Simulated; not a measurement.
This AlCu₃ structure is the end of a relaxation. The cell was found from a structure generator's guess, not taken from experiment.

Theory: DFT PBE, scalar-relativistic, plane waves, PAW. Cutoff 420 eV, Γ-centred mesh, Gaussian smearing, no spin polarisation.

```cif
data_structure
_symmetry_space_group_name_H-M 'P 1'
_symmetry_Int_Tables_number 1
_cell_length_a 4.2518
_cell_length_b 4.2518
_cell_length_c 4.2518
_cell_angle_alpha 109.471
_cell_angle_beta 109.471
_cell_angle_gamma 109.471
_cell_volume 59.17
loop_
_atom_site_label
_atom_site_type_symbol
_atom_site_fract_x
_atom_site_fract_y
_atom_site_fract_z
_atom_site_occupancy
Al1 Al 0.00000 0.00000 0.00000 1
Cu1 Cu 0.00000 0.50000 0.50000 1
Cu2 Cu 0.50000 0.00000 0.50000 1
Cu3 Cu 0.50000 0.50000 0.00000 1
```

Energies over the elements count from the elements' standard structures at the same level, with no fitted energy shifts.

Q: What space group does it have?

A: Im-3m (No. 229). Conventional cell: a = 4.910 Å. Around Al lie 6 Cu at 2.45 Å; Cu is surrounded by 2 Al at 2.45 Å and 4 Cu at 2.45 Å.

Q: How far does it lie from the elements in energy?

A: +0.34 eV/atom. A positive value: parting into the elements would lower its energy.

Q: Is it a metal?

A: Yes, bands cross the Fermi level on the 14×14×14 mesh.

The last run used a 14×14×14 mesh for its 4-atom cell and Gaussian smearing of 0.10 eV. A structure relaxed within its symmetry needn't be a true minimum. Another cell of AlCu3 relaxed alike, in Pmmn (a Materials Project cell), lies 0.53 eV/atom lower, so this cell isn't the stable form at this level.

Wall-clock times, where recorded: PBE single point (4 atoms), 1.9 s; PBE cell relaxation (3 runs, 4 to 8 atoms), 9.5 s to 8.5 min each. They ran on one thread of Intel Xeon Platinum 8259CL (Skylake/Cascade Lake). Launch command: `dft run input.yaml --threads 1 --pin off --max-ram 2560MiB --backend cpu --events-out ev --progress --plain --runs-dir out`. Each time covers all that its run computed. The hosts were shared with other jobs. The program was a development build.
